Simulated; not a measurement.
HfCo, DFT, LDA, PAW with the program's default frozen-core files, scalar-relativistic, run on 1 thread of Intel(R) Xeon(R) Platinum 8259CL CPU @ 2.50GHz (Skylake/Cascade Lake) on a shared host.

The geometry is COD entry 1525530, unchecked; take it as a test cell.

Command: `dft run input.yaml --threads 1 --pin off --max-ram 3072MiB --backend cpu --events-out ev --progress --plain --runs-dir out`

```yaml
crystal:
  lattice:
    - [3.164, 0.0, 0.0]
    - [0.0, 3.164, 0.0]
    - [0.0, 0.0, 3.164]
  atoms:
    - { symbol: Hf, position: [0.5, 0.5, 0.5] }
    - { symbol: Co, position: [0.0, 0.0, 0.0], spin: 2.0 }
magnetization:
  spin_polarized: true
kpoints:
  mp_grid: { grid: [12, 12, 12] }
  band_path:
    path:
      - [0.0, 0.0, 0.0]
      - [0.0, 0.5, 0.0]
      - [0.5, 0.5, 0.0]
      - [0.0, 0.0, 0.0]
      - [0.5, 0.5, 0.5]
      - [0.0, 0.5, 0.0]
      - [0.5, 0.5, 0.5]
      - [0.5, 0.5, 0.0]
    npoints: 5
scf:
  occupations: { method: fermi_dirac, width: 0.05 }
hamiltonian:
  xc: lda
  pseudopotentials: { kind: paw }
output:
  forces: true
  stress: true
  eigenvalues: true
  efg: { contact_densities: true }
```

How large is the problem that the program sets up?

84 irreducible k-points, 619 plane waves at Γ, 27 bands.

About how long does it take?

22 s of wall time for 14 SCF iterations. Times on shared machines scatter by tens of per cent.

And the same cell and mesh by full-potential LAPW, asked for forces, stress, eigenvalues and the same band path, on the same hardware?

91 s.
